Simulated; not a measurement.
A plane-wave DFT run (scalar-relativistic PAW potentials unless the input names others): input and command.

```yaml
crystal:
  lattice:
    - [2.9441139676, 0.0, 0.0]
    - [-1.4720569838, 2.5496774876, 0.0]
    - [0.0, 0.0, 2.710206]
  atoms:
    - { symbol: Nb, position: [0.0, 0.0, 0.5] }
    - { symbol: "N", position: [0.6666666667, 0.3333333333, 0.0] }
basis:
  ecutwfc: 420
kpoints:
  mp_grid: { grid: [18, 18, 16] }
hamiltonian:
  xc: pbesol
scf:
  occupations: { method: gaussian, width: 0.1 }
  max_iter: 80
output:
  forces: true
  eigenvalues: true
  stress: true
total_charge: -4
```

```bash
dft run input.yaml --threads 1 --pin off --max-ram 1331MiB --backend cpu --events-out ev --progress --plain --runs-dir out
```

Abridged log:
```
Basis set: ecut = 420 eV, 393 PW (Γ), exchange–correlation on 40×40×40 points (8 copies of the dense FFT grid, shifted against one another)
Bands: 15, of which v1, the nominal top of the filled ones, is band 11 counted from 1 (10 counted from 0)
Symmetry: 12 space group operations
k-points: 333 of 5184 (time reversal used)
SCF iter   1: F=—  HF=-4792.922364 eV  |F-HF|=—  |Δ(HF+E_count)|=         —  Δρ=3.55e-1  dr2=2.49e1  ethr=1.77e-3  ⟨swp⟩=4.3  Hψ=23055  notcnv=0
SCF iter   2: F=—  HF=-4785.967259 eV  |F-HF|=—  |Δ(HF+E_count)|=    6.96e0  Δρ=1.83e-1  dr2=7.23e0  ethr=1.77e-3  ⟨swp⟩=3.0  Hψ=13732  notcnv=0  defer=63
SCF iter   3: F=—  HF=-4783.533214 eV  |F-HF|=—  |Δ(HF+E_count)|=    2.43e0  Δρ=1.60e-2  dr2=3.88e-2  ethr=1.77e-3  ⟨swp⟩=4.0  Hψ=13224  notcnv=0  defer=60
SCF iter   4: F=—  HF=-4783.531524 eV  |F-HF|=—  |Δ(HF+E_count)|=   1.69e-3  Δρ=3.28e-3  dr2=1.45e-3  ethr=1.76e-4  ⟨swp⟩=2.2  Hψ=11774  notcnv=0  defer=38
SCF iter   5: F=—  HF=-4783.531477 eV  |F-HF|=—  |Δ(HF+E_count)|=   4.73e-5  Δρ=6.34e-4  dr2=7.83e-5  ethr=6.61e-6  ⟨swp⟩=2.1  Hψ=7626  notcnv=0  defer=38
SCF iter   6: F=—  HF=-4783.531462 eV  |F-HF|=—  |Δ(HF+E_count)|=   1.49e-5  Δρ=1.48e-4  dr2=2.91e-6  ethr=3.56e-7  ⟨swp⟩=2.1  Hψ=8103  notcnv=0  defer=38
SCF iter   7: F=—  HF=-4783.531461 eV  |F-HF|=—  |Δ(HF+E_count)|=   6.22e-7  Δρ=2.67e-5  dr2=1.24e-7  ethr=1.32e-8  ⟨swp⟩=2.1  Hψ=8203  notcnv=0  defer=38
SCF iter   8: F=-4783.531461 eV  HF=-4783.531461 eV  |F-HF|=1.03e-10  |Δ(HF+E_count)|=   3.37e-8  Δρ=2.46e-6  dr2=3.65e-10  ethr=4.55e-10  ⟨swp⟩=5.2  Hψ=20716  notcnv=0
SCF 1 converged in 8 iterations: F = -4783.531461 eV  dr2 = 3.65e-10
SCF converged after 8 iterations
Free energy (F): -4783.531461 eV
Harris-Foulkes:  -4783.531461 eV  (|F-HF|=1.03e-10)
Internal energy: -4783.525405 eV  (E = F + TS)
E sigma→0 (E₀):  -4783.528433 eV
Entropy (-TS):   -0.006056 eV (-3.028 meV/atom)
Fermi energy:    24.839808 eV
--- Forces (eV/Å), atoms counted from 1 ---
  atom   1  Nb     0.00000000     0.00000000     0.00000000
  atom   2  N      0.00000000     0.00000000     0.00000000
--- Stress (GPa, compression-positive) ---
      -72.364866       0.000000       0.000000
        0.000000     -72.364866       0.000000
        0.000000       0.000000     -73.301489
  P = ⅓ Tr σ = -72.6771 GPa (-726.771 kbar)
```

Q: Find the fault.

A: The fault is a net charge on a solid that should be neutral, 4 electrons a cell too many, offset by a uniform background, so that energy and pressure hang on that convention (total_charge: not typed → -4, the first being the value of the sound run). Setting it back cures it. The run converged all the same, with a total energy on another zero, pressure -72.68 GPa (with the neutralising background of the charged cell), largest force 0.000 eV/Å, no gap on the mesh, so convergence alone doesn't show that an input is right. A reference run from the same start on usual settings converged with pressure 19.80 GPa, largest force 0.000 eV/Å, no gap on the mesh.

Timing: two timed runs behind this (inputs of 2 atoms) took 12 s of wall time each, on one thread (processor not recorded). Among them: PBEsol single point, 12 s. The program was a development build.
